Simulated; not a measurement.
Input and command of a plane-wave DFT calculation:

```yaml
crystal:
  lattice:
    - [3.100957265, 0.0, 0.0]
    - [-1.5504786325, 2.6855077676, 0.0]
    - [0.0, 0.0, 10.9329545483]
  atoms:
    - { symbol: Ti, position: [0.3333333333, 0.6666666667, 0.1002801036] }
    - { symbol: Ti, position: [0.6666666667, 0.3333333333, 0.6002801036] }
    - { symbol: Ti, position: [0.3333333333, 0.6666666667, 0.3997198964] }
    - { symbol: Ti, position: [0.6666666667, 0.3333333333, 0.8997198964] }
    - { symbol: C, position: [0.0, 0.0, 0.0] }
    - { symbol: C, position: [0.0, 0.0, 0.5] }
    - { symbol: S, position: [0.6666666667, 0.3333333333, 0.25] }
    - { symbol: S, position: [0.3333333333, 0.6666666667, 0.75] }
basis:
  ecutwfc: 420
kpoints:
  mp_grid: { grid: [12, 12, 4] }
hamiltonian:
  xc: pbe
scf:
  occupations: { method: gaussian, width: 0.1 }
output:
  forces: true
  stress: true
  eigenvalues: true
relax:
  adjacent_minimum: "off"
  f_tol: 0.01
  max_steps: 30
  cell: { stress_tol: 0.1, fix: [volume] }
```

```bash
dft run input.yaml --threads 2 --pin off --max-ram 5120MiB --backend cpu --events-out ev --progress --plain --runs-dir out
```

Processor: Arm Neoverse V2, 2 threads, on a host shared with other jobs.

**Question.** How long does it run, and how much memory does it take?

**Answer.** About 26 s on 2 threads of Arm Neoverse V2, on a shared host, peak memory 0.5 GiB. It solves 42 bands at 57 k points (the mesh reduced by the symmetry that the task leaves, which can be less than the crystal's) with about 1753 plane waves, in 27 SCF iterations over 4 ionic steps.
